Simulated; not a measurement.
# Ag (P6_3/mmc): a series of runs

Runs on Ag. Level: LDA. Tasks: single point, equation of state.

Everything below comes from runs of the program. Logs are shortened: lines on timing, memory, paths and dates and some standing lists are left out, and cuts for length are marked.

## Step 1: Starting point

The structure is hexagonal, space group P6_3/mmc (No. 194). The conventional cell has a = 2.886 Å, b = 2.886 Å, c = 10.000 Å, α = 90.00°, β = 90.00°, γ = 120.00°. Ag (site symmetry -3m) is surrounded by 12 Ag at 2.89 to 3.00 Å. Ag (site symmetry -6m2) is surrounded by 12 Ag at 2.89 to 3.00 Å.

This isn't the form of Ag at room conditions, which is fcc.

## Step 2: Single point, LDA, 16.95 Å³/atom (volume scaled by 0.94)

input.yaml reads:

```yaml
crystal:
  lattice:
    - [2.827281427, 0.0, 0.0]
    - [-1.4136407135, 2.4484975394, 0.0]
    - [0.0, 0.0, 9.7958610872]
  atoms:
    - { symbol: Ag, position: [0.0, 0.0, 0.5] }
    - { symbol: Ag, position: [0.0, 0.0, 0.0] }
    - { symbol: Ag, position: [0.6666666667, 0.3333333333, 0.75] }
    - { symbol: Ag, position: [0.3333333333, 0.6666666667, 0.25] }
hamiltonian:
  xc: lda
  pseudopotentials: { kind: paw }
kpoints:
  mp_grid: { grid: [11, 11, 3] }
scf:
  occupations: { method: fermi_dirac, width: 0.05 }
output:
  forces: true
  stress: true
  eigenvalues: true
```

Potentials or basis: built-in PAW.

On the command line:

```sh
> dft run input.yaml --threads 2 --pin off --max-ram 5632MiB --backend cpu --events-out ev --progress --plain --runs-dir out
```

What it wrote:

```text
Warning: RAYON_NUM_THREADS=2 ignored (pool sized by the plan → 2); use --threads N
Engine: dft, x86_64-unknown-linux-gnu
Pseudopotentials: kind: paw
Pseudopotential: Ag, paw, valence charge 19, recommended cutoff 420 eV (normal), Ag.paw
Functional definition: SPW92
  exchange = slater_x
  correlation = pw_c
Crystal: 4 atoms, lattice volume = 67.813 Å³
Basis set: ecut = 420 eV, 1329 PW (Γ)
Bands: 46, of which v1, the nominal top of the filled ones, is band 38 counted from 1 (37 counted from 0)
Symmetry: 24 space group operations
Space group: P63/mmc (ITA 194), of the structure as read, at distance tolerance 4.1e-5 Å
k-points: 32 of 363
Non-local potential: Ag, projectors of the file, l = 0: 3, l = 1: 2, l = 2: 2, l = 3: 1
PAW form: soft (Blöchl's): semilocal exchange-correlation on the pseudo side does not see the compensation charge
PAW frozen core: Ag, regenerated for the run's functional, and the local potential with it (the file was generated under x = pbe(κ = 0.804, μ = 0.2195149727645171), c = pbe(β = 0.06672455060314922))
PAW one-centre angular grid: Ag, 590 points (default); XC on 64 Gauss nodes
Initial density: superposition of atomic densities (neutral atoms: chi_scale 0, normalization atom), corrected by the library's trained network
Initial wavefunctions: pseudopotential atomic-orbital guess
Functional: x = slater, c = lda
SCF iter   1: F=—  HF=-29832.523369 eV  |F-HF|=—  |Δ(HF+E_count)|=         —  Δρ=1.41e-2  dr2=1.14e-1  ethr=1.77e-3  ⟨swp⟩=5.7  Hψ=4810  notcnv=0  defer=28
preconditioner: auto → Kerker (q_TF=auto, 2.781 Å⁻¹)  [metal: Δε(μ)=0.086 eV  Ē_g=11.203 eV  σ=0.050 eV  W_gap=0.39  n_scr=26 (ndim 8)  ℏωp=29.9 eV  f_vac=0.000  D(μ)=1.97/eV (n_scr^D=6)]
SCF iter   2: F=—  HF=-29832.492439 eV  |F-HF|=—  |Δ(HF+E_count)|=   3.09e-2  Δρ=4.36e-3  dr2=8.01e-3  ethr=1.51e-4  ⟨swp⟩=2.4  Hψ=2591  notcnv=0  defer=68
SCF iter   3: F=—  HF=-29832.489934 eV  |F-HF|=—  |Δ(HF+E_count)|=   2.51e-3  Δρ=1.70e-3  dr2=6.71e-4  ethr=1.05e-5  ⟨swp⟩=2.0  Hψ=1807  notcnv=0  defer=68
SCF iter   4: F=—  HF=-29832.489762 eV  |F-HF|=—  |Δ(HF+E_count)|=   1.71e-4  Δρ=1.54e-4  dr2=7.31e-6  ethr=8.83e-7  ⟨swp⟩=2.9  Hψ=2877  notcnv=0  defer=68
SCF iter   5: F=—  HF=-29832.489766 eV  |F-HF|=—  |Δ(HF+E_count)|=   4.14e-6  Δρ=2.09e-5  dr2=3.17e-7  ethr=9.62e-9  ⟨swp⟩=2.5  Hψ=2583  notcnv=0  defer=68
SCF iter   6: F=-29832.489766 eV  HF=-29832.489766 eV  |F-HF|=1.73e-8  |Δ(HF+E_count)|=   4.70e-8  Δρ=6.82e-6  dr2=2.44e-8  ethr=1.32e-10  ⟨swp⟩=8.6  Hψ=5880  notcnv=0
SCF 1 converged in 6 iterations: F = -29832.489766 eV  dr2 = 2.44e-8
SCF converged after 6 iterations
Free energy (F): -29832.489766 eV
Harris-Foulkes:  -29832.489766 eV  (|F-HF|=1.73e-8)
Internal energy: -29832.475104 eV  (E = F + TS)
E sigma→0 (E₀):  -29832.482435 eV
Entropy (-TS):   -0.014662 eV (-3.666 meV/atom)
Fermi energy:    17.120587 eV
--- Per-component energies (eV) ---
  E_band       = -952.673693
  E_kinetic    = 2109.821564
  E_local      = -8767.099454  (includes V_loc(G=0)·N_el)
  E_nonlocal   = 345.581389
  E_hartree    = 3974.976359
  E_xc         = -735.072786
  E_vxc        = -938.871740  (∫ρ·V_xc dr)
  E_paw        = -15080.726419  (= ΣΔE_a)
  E_vpaw       = -1652.068734  (= ΣTr[D̂ρ^β])
  E_aug_tail   = 0.001041  (compensation charges beyond the density's cutoff)
  E_ewald      = -11682.856027
  E_core_change = 2.899230  (= ΣΔE_core)
  E_smearing   = -0.014662  (= −TS)
  E_closure    = 0.000000  (closes the sum)
  Σ components = -29832.489766   (vs F -29832.489766, Δ=0.00e0)
--- Forces (eV/Å), atoms counted from 1 ---
  atom   1  Ag     0.00000000     0.00000000    -0.00000000
  atom   2  Ag     0.00000000     0.00000000     0.00000000
  atom   3  Ag    -0.00000000     0.00000000     0.00000000
  atom   4  Ag     0.00000000    -0.00000000     0.00000000
  max |Σ_I F_I| component: 3.47e-18 eV/Å
--- Stress (GPa, compression-positive) ---
       -4.840880      -0.000000       0.000000
       -0.000000      -4.840880       0.000000
        0.000000       0.000000      -9.110598
  P = ⅓ Tr σ = -6.2641 GPa (-62.641 kbar)
--- Band table (eV; the first three rows and the last of 32) ---
  k-point 0: bands = ["-74.6873", "-74.6811", "-74.6804", "-74.6742", "-38.2755", "-38.2068", "-38.2056", "-38.1573", "-38.1573", "-38.1487", "-38.1487", "-38.1483", "-38.1483", "-38.1396", "-38.1396", "-38.1364", "9.1699", "10.4271", "10.4272", "10.5718", "12.0504", "12.3175", "12.3175", "12.3532", "12.3532", "12.3951", "12.4010", "12.4677", "12.4677", "12.5158", "12.5158", "13.2975", "13.2975", "13.6110", "13.6110", "13.7414", "13.7414", "14.0949", "14.0949", "16.2094", "19.8660", "26.9544", "26.9649", "32.7547", "32.9424", "33.9052"]
  k-point 1: bands = ["-74.6864", "-74.6840", "-74.6775", "-74.6751", "-38.2663", "-38.2409", "-38.1713", "-38.1561", "-38.1561", "-38.1529", "-38.1529", "-38.1457", "-38.1441", "-38.1441", "-38.1408", "-38.1408", "9.3634", "9.8806", "10.5946", "10.6133", "12.0281", "12.0371", "12.3412", "12.3412", "12.3679", "12.3679", "12.4497", "12.4497", "12.4829", "12.4829", "13.3555", "13.3555", "13.4894", "13.4894", "13.5087", "13.8789", "13.8789", "14.0332", "14.0332", "15.1143", "21.3082", "23.9754", "29.9166", "32.2143", "33.0538", "33.2686"]
  k-point 2: bands = ["-74.6858", "-74.6799", "-74.6792", "-74.6732", "-38.2714", "-38.2074", "-38.2063", "-38.1700", "-38.1611", "-38.1595", "-38.1591", "-38.1526", "-38.1519", "-38.1516", "-38.1424", "-38.1373", "9.4126", "10.6424", "10.6446", "10.7323", "12.0893", "12.1277", "12.2283", "12.2469", "12.2748", "12.4350", "12.4442", "12.4680", "12.5766", "12.5978", "12.6384", "13.1774", "13.2181", "13.5595", "13.6155", "13.7225", "13.8597", "13.8955", "14.1067", "16.9559", "19.9109", "27.1469", "27.1543", "32.4811", "32.8199", "33.2467"]
  k-point 31: bands = ["-74.6639", "-74.6637", "-74.6627", "-74.6626", "-38.2892", "-38.2868", "-38.2774", "-38.2765", "-38.2557", "-38.2541", "-38.2447", "-38.2379", "-38.1842", "-38.1789", "-38.1722", "-38.1709", "11.3178", "11.3596", "11.6097", "11.6141", "11.6878", "11.7770", "11.9822", "12.0355", "12.3151", "12.3603", "12.4653", "12.6237", "12.9149", "13.0367", "13.3404", "13.4314", "13.8678", "13.9863", "14.0776", "14.1036", "19.9179", "20.0416", "20.5798", "20.5924", "22.3584", "22.7021", "23.1481", "23.3585", "24.7112", "24.8236"]
```

Run time: 2.2 s. Hardware: 2 threads of Intel Xeon Platinum 8375C at 2.90GHz (Ice Lake), shared host; peak memory 0.4 GiB.

What came out:

| Quantity | Value |
| --- | --- |
| Free energy | -29832.4898 eV |
| Pressure | -6.3 GPa |
| Band gap on the k mesh | none (metal or under the smearing width) |

Caveat: the PAW data sets come from PBE, with cores solved anew for the run's functional, which leaves a small shift of forces and pressure.

## Step 3: Single point, LDA, 17.31 Å³/atom (volume scaled by 0.96)

input.yaml, as its differences from that of step 2:

```diff
@@ -2,5 +2,5 @@
   lattice:
-    - [2.827281427, 0.0, 0.0]
-    - [-1.4136407135, 2.4484975394, 0.0]
-    - [0.0, 0.0, 9.7958610872]
+    - [2.8471925156, 0.0, 0.0]
+    - [-1.4235962578, 2.4657410479, 0.0]
+    - [0.0, 0.0, 9.8648482973]
   atoms:
```

Potentials or basis: built-in PAW.

On the command line:

```sh
> dft run input.yaml --threads 2 --pin off --max-ram 5632MiB --backend cpu --events-out ev --progress --plain --runs-dir out
```

Wall time 2.5 s (2 threads of Intel Xeon Platinum 8375C at 2.90GHz (Ice Lake), shared host); peak memory 0.39 GiB.

It converged, with:

```
Free energy            : -29832.4242 eV
Pressure               : -8.3 GPa
Band gap on the k mesh : none (metal or under the smearing width)
```

Caveat: the PAW data sets come from PBE, with cores solved anew for the run's functional, which leaves a small shift of forces and pressure.

## Step 4: Single point, LDA, 17.67 Å³/atom (volume scaled by 0.98)

input.yaml, as its differences from that of step 3:

```diff
@@ -2,5 +2,5 @@
   lattice:
-    - [2.8471925156, 0.0, 0.0]
-    - [-1.4235962578, 2.4657410479, 0.0]
-    - [0.0, 0.0, 9.8648482973]
+    - [2.8668289465, 0.0, 0.0]
+    - [-1.4334144733, 2.482746696, 0.0]
+    - [0.0, 0.0, 9.9328838838]
   atoms:
```

On the command line:

```sh
> dft run input.yaml --threads 2 --pin off --max-ram 5632MiB --backend cpu --events-out ev --progress --plain --runs-dir out
```

Run time: 2.5 s. Hardware: 2 threads of Intel Xeon Platinum 8375C at 2.90GHz (Ice Lake), shared host; peak memory 0.38 GiB.

The run converged. Its results:

| Item | Value |
| --- | --- |
| Free energy | -29832.3420 eV |
| Pressure | -10.0 GPa |
| Band gap on the k mesh | none (metal or under the smearing width) |

Caveat: the PAW data sets come from PBE, with cores solved anew for the run's functional, which leaves a small shift of forces and pressure.

## Step 5: Single point, LDA, 18.04 Å³/atom

input.yaml, as its differences from that of step 4:

```diff
@@ -2,5 +2,5 @@
   lattice:
-    - [2.8668289465, 0.0, 0.0]
-    - [-1.4334144733, 2.482746696, 0.0]
-    - [0.0, 0.0, 9.9328838838]
+    - [2.8862, 0.0, 0.0]
+    - [-1.4431, 2.4995225204, 0.0]
+    - [0.0, 0.0, 10.0]
   atoms:
@@ -21 +21,5 @@
   eigenvalues: true
+  write_density: true
+  write_potential: true
+  elf: true
+  volumetric_format: npy
```

On the command line:

```sh
> dft run input.yaml --threads 2 --pin off --max-ram 5632MiB --backend cpu --events-out ev --progress --plain --runs-dir out
```

It took 3.3 s on 2 threads of Intel Xeon Platinum 8375C at 2.90GHz (Ice Lake), shared host; peak memory 0.4 GiB.

Results (log left out):

```yaml
Free_energy: -29832.2457 eV
Pressure: -11.4 GPa
Band_gap_on_the_k_mesh: none (metal or under the smearing width)
```

Caveat: the PAW data sets come from PBE, with cores solved anew for the run's functional, which leaves a small shift of forces and pressure.

## Step 6: Single point, LDA, 18.40 Å³/atom (volume scaled by 1.02)

input.yaml, as its differences from that of step 5:

```diff
@@ -2,5 +2,5 @@
   lattice:
-    - [2.8862, 0.0, 0.0]
-    - [-1.4431, 2.4995225204, 0.0]
-    - [0.0, 0.0, 10.0]
+    - [2.9053144643, 0.0, 0.0]
+    - [-1.4526572322, 2.5160761321, 0.0]
+    - [0.0, 0.0, 10.0662270956]
   atoms:
```

Potentials or basis: built-in PAW.

On the command line:

```sh
> dft run input.yaml --threads 2 --pin off --max-ram 5632MiB --backend cpu --events-out ev --progress --plain --runs-dir out
```

Run time: 3.4 s. Hardware: 2 threads of Intel Xeon Platinum 8375C at 2.90GHz (Ice Lake), shared host; peak memory 0.41 GiB.

It converged, with:

```
Free energy            : -29832.1375 eV
Pressure               : -12.6 GPa
Band gap on the k mesh : none (metal or under the smearing width)
```

Caveat: the PAW data sets come from PBE, with cores solved anew for the run's functional, which leaves a small shift of forces and pressure.

## Step 7: Single point, LDA, 18.76 Å³/atom (volume scaled by 1.04)

input.yaml, as its differences from that of step 6:

```diff
@@ -2,5 +2,5 @@
   lattice:
-    - [2.9053144643, 0.0, 0.0]
-    - [-1.4526572322, 2.5160761321, 0.0]
-    - [0.0, 0.0, 10.0662270956]
+    - [2.9241806713, 0.0, 0.0]
+    - [-1.4620903357, 2.5324147466, 0.0]
+    - [0.0, 0.0, 10.1315940382]
   atoms:
@@ -21,5 +21 @@
   eigenvalues: true
-  write_density: true
-  write_potential: true
-  elf: true
-  volumetric_format: npy
```

On the command line:

```sh
> dft run input.yaml --threads 2 --pin off --max-ram 5632MiB --backend cpu --events-out ev --progress --plain --runs-dir out
```

Wall time 2.4 s (2 threads of Intel Xeon Platinum 8375C at 2.90GHz (Ice Lake), shared host); peak memory 0.41 GiB.

It converged, with:

* Free energy: -29832.0192 eV
* Pressure: -13.6 GPa
* Band gap on the k mesh: none (metal or under the smearing width)

Caveat: the PAW data sets come from PBE, with cores solved anew for the run's functional, which leaves a small shift of forces and pressure.

## Step 8: Single point, LDA, 19.12 Å³/atom (volume scaled by 1.06)

input.yaml, as its differences from that of step 7:

```diff
@@ -2,5 +2,5 @@
   lattice:
-    - [2.9241806713, 0.0, 0.0]
-    - [-1.4620903357, 2.5324147466, 0.0]
-    - [0.0, 0.0, 10.1315940382]
+    - [2.9428065281, 0.0, 0.0]
+    - [-1.471403264, 2.5485452117, 0.0]
+    - [0.0, 0.0, 10.1961282242]
   atoms:
```

On the command line:

```sh
> dft run input.yaml --threads 2 --pin off --max-ram 5632MiB --backend cpu --events-out ev --progress --plain --runs-dir out
```

It took 2.8 s on 2 threads of Intel Xeon Platinum 8375C at 2.90GHz (Ice Lake), shared host; peak memory 0.41 GiB.

The run converged. Its results:

- Free energy: -29831.8923 eV
- Pressure: -14.5 GPa
- Band gap on the k mesh: none (metal or under the smearing width)

Caveat: the PAW data sets come from PBE, with cores solved anew for the run's functional, which leaves a small shift of forces and pressure.

## Step 9: Equation of state, LDA

Potentials or basis: built-in PAW.

No new run: the results of the series are fitted here.

What came out:

```yaml
Equilibrium_volume: "16.09 Å³/atom (rough: see the caveat)"
Bulk_modulus_at_fixed_shape_and_positions: 139 GPa (rough)
```

Energy against volume, from the lowest point:
```csv
volume (Å³/atom),energy (meV/atom)
16.953,0.00
17.314,16.40
17.675,36.94
18.035,61.01
18.396,88.07
18.757,117.65
19.117,149.36
```

Caveat: the minimum lies near or beyond the end of the volumes run; the cell was scaled at fixed shape and fractional positions, which overstates the stiffness of a crystal with free parameters, most of all of layers and chains.
